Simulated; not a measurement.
TaC, 2 atoms in the cell. Symmetry: Fm-3m, No. 225, cubic system. The conventional cell has a = 4.446 Å, b = 4.446 Å, c = 4.446 Å, α = 90.00°, β = 90.00°, γ = 90.00°. Ta (site symmetry m-3m) is surrounded by 6 C at 2.22 Å. Around C (site symmetry m-3m) lie 6 Ta at 2.22 Å. 

- Program: an electronic-structure code
- Task: band structure
- Functional: r2SCAN
- Potentials or basis: built-in PAW
- Cutoff: 500 eV (not typed: the program's choice for these potentials)
- k mesh: 10 × 10 × 10
- Occupations: fermi-dirac, width 0.05 eV
- Spin: no spin polarisation
- Path: [["G", "X", "W", "K", "G", "L", "U", "W", "L", "K"], ["U", "X"]]
- Points for each segment of the path: 14

Potentials or basis: built-in PAW.

Command:

```console
$ dft run input.yaml --threads 2 --pin off --max-ram 5632MiB --backend cpu --events-out ev --progress --plain --runs-dir out
```

Hardware: 2 threads of Arm Neoverse V1 (shared host).

Q: How long does it take, and how much memory?

A: Run time: 3.2 s on 2 threads of Arm Neoverse V1 (shared host), peak memory 0.36 GiB. Counts: scf iterations 8, plane waves 537, k points 47, bands 15.
